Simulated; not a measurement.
# CoSn2: tests of the settings

The task here is to estimate one member of a computed series from the others.

Method: DFT PBEsol, scalar-relativistic, plane waves, PAW for the base; runs at other levels say so in their headings and inputs.

### The starting structure

Symmetry: I4/mcm, No. 140, tetragonal system. Conventional cell: a = 6.365 Å, b = 6.365 Å, c = 5.457 Å, α = 90.00°, β = 90.00°, γ = 90.00°. Co (site symmetry 422) has 2 Co at 2.73 Å and 8 Sn at 2.76 Å as nearest neighbours. Around Sn (site symmetry m2m) lie 4 Co at 2.76 Å and 1 Sn at 2.84 Å.

Coordinates:

```
Co Sn
1.0
    -3.18250    3.18250    2.72850
     3.18250   -3.18250    2.72850
     3.18250    3.18250   -2.72850
Co Sn
2 4
Direct
  0.25000 0.25000 0.00000
  0.75000 0.75000 0.00000
  0.65800 0.15800 0.81600
  0.15800 0.34200 0.50000
  0.34200 0.84200 0.18400
  0.84200 0.65800 0.50000
```

The structure comes from the Crystallography Open Database; it is used as listed.

Set-up of the first run:

Input file input.yaml:

```yaml
crystal:
  lattice:
    - [-3.1825, 3.1825, 2.7285]
    - [3.1825, -3.1825, 2.7285]
    - [3.1825, 3.1825, -2.7285]
  atoms:
    - { symbol: Co, position: [0.25, 0.25, 0.0], spin: 3.0 }
    - { symbol: Co, position: [0.75, 0.75, 0.0], spin: 3.0 }
    - { symbol: Sn, position: [0.658, 0.158, 0.816] }
    - { symbol: Sn, position: [0.158, 0.342, 0.5] }
    - { symbol: Sn, position: [0.342, 0.842, 0.184] }
    - { symbol: Sn, position: [0.842, 0.658, 0.5] }
basis:
  ecutwfc: 420
kpoints:
  mp_grid: { grid: [4, 4, 4] }
hamiltonian:
  xc: pbesol
scf:
  occupations: { method: gaussian, width: 0.1 }
output:
  forces: true
  stress: true
  eigenvalues: true
  populations: true
magnetization:
  spin_polarized: true
```

Command:

```
> dft run input.yaml --threads 1 --pin off --max-ram 2560MiB --backend cpu --events-out ev --progress --plain --runs-dir out
```

Steps of the session up to this table: Quick check of gap, pressure and forces; The base run, for reference; Functional set to LDA; Functional set to PBE; Functional: r2SCAN.

One of the session's tables, all rows but one given; the rest of the session is left out.

It belongs to the step «What the functional changes». 

| functional | pressure (GPa) | largest force (eV/Å) |
| --- | --- | --- |
| PBEsol | -4.1 | 0.873 |
| LDA | -7.1 | 0.880 |
| PBE | 1.0 | 0.855 |
| r2SCAN | ? | ? |

Q: Estimate the row for r2SCAN from the others.

The run gave: pressure (GPa): -2.4; largest force (eV/Å): 0.929. In the column «pressure (GPa)» it lies between PBEsol (-4.1) and PBE (1.0).

Limits of these values: The listed cell is far from this method's equilibrium (-4.1 GPa, forces up to 0.87 eV/Å), so its values are not those of the relaxed crystal. Spin polarisation is off in the runs that give these values; a magnetic solution could lie lower. Warnings in the runs' records: seeded moment not kept.

Wall-clock times with 6 atoms in the input, where recorded: PBEsol single point (2 runs), 15 to 19 s each; LDA single point, 18 s; PBE single point, 19 s; r2SCAN single point, 49 s; PBEsol single point with spin-orbit coupling, 3.9 min. They ran on one thread of Arm Neoverse V2 or Intel Xeon Platinum 8488C (Sapphire Rapids). The times give a sense of scale, and aren't a controlled comparison. The hosts were shared, and the program was a development build.
